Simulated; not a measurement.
# YNi2B2C: the cost of one run

Method: DFT PBE with spin–orbit coupling, plane waves, PAW (the target; the first runs use scalar-relativistic PBE).

1 further run of the same task is left out (set aside as unsound or not needed). Runs told in other sessions of the task aren't counted.

## 1. The starting structure

Symmetry: I4/mmm, No. 139, tetragonal system. Conventional cell: a = 3.549 Å, b = 3.549 Å, c = 10.373 Å, α = 90.00°, β = 90.00°, γ = 90.00°. B (site symmetry 4mm) has 1 C at 1.49 Å and 4 Ni at 2.09 Å in its first shell of neighbours. C (site symmetry 4/mmm) has 2 B at 1.49 Å in its first shell of neighbours. Ni (site symmetry -4m2) is surrounded by 4 B at 2.09 Å. Y (site symmetry 4/mmm) has 4 C at 2.51 Å in its first shell of neighbours.

Structure file:

```xyz
6
Lattice="-1.7744 1.7744 5.1863 1.7744 -1.7744 5.1863 1.7744 1.7744 -5.1863" Properties=species:S:1:pos:R:3 pbc="T T T"
B     0.0000    0.0000    1.4926
B     0.0000    0.0000    8.8799
C     0.0000    0.0000    0.0000
Ni    0.0000    1.7744    2.5931
Ni    1.7744    0.0000    2.5931
Y     0.0000    0.0000    5.1863
```

Starting moments: Ni 0.80 μB.

## 2. Full relaxation (PBE, 8×8×8 mesh)

input.yaml reads:

```yaml
crystal:
  lattice:
    - [-1.774395, 1.774395, 5.186256]
    - [1.774395, -1.774395, 5.186256]
    - [1.774395, 1.774395, -5.186256]
  atoms:
    - { symbol: B, position: [0.143902, 0.143902, 0.0] }
    - { symbol: B, position: [0.856098, 0.856098, 0.0] }
    - { symbol: C, position: [0.0, 0.0, 0.0] }
    - { symbol: Ni, position: [0.75, 0.25, 0.5], spin: 0.8 }
    - { symbol: Ni, position: [0.25, 0.75, 0.5], spin: 0.8 }
    - { symbol: "Y", position: [0.5, 0.5, 0.0] }
basis:
  ecutwfc: 420
  ecutrho_ratio: 4
kpoints:
  mp_grid: { grid: [8, 8, 8] }
hamiltonian:
  xc: pbe
scf:
  occupations: { method: gaussian, width: 0.05 }
output:
  forces: true
  stress: true
  eigenvalues: true
  populations: true
magnetization:
  spin_polarized: true
relax:
  f_tol: 0.03
  max_steps: 60
  cell: { stress_tol: 0.3 }
```

Command:

```console
> dft run input.yaml --threads 4 --pin off --max-ram 7168MiB --backend cpu --events-out ev --progress --plain --runs-dir out
```

Q: Estimate wall time and peak memory on 4 threads of Arm Neoverse V1, shared host.

About 25 s, with a peak of 0.56 GiB.
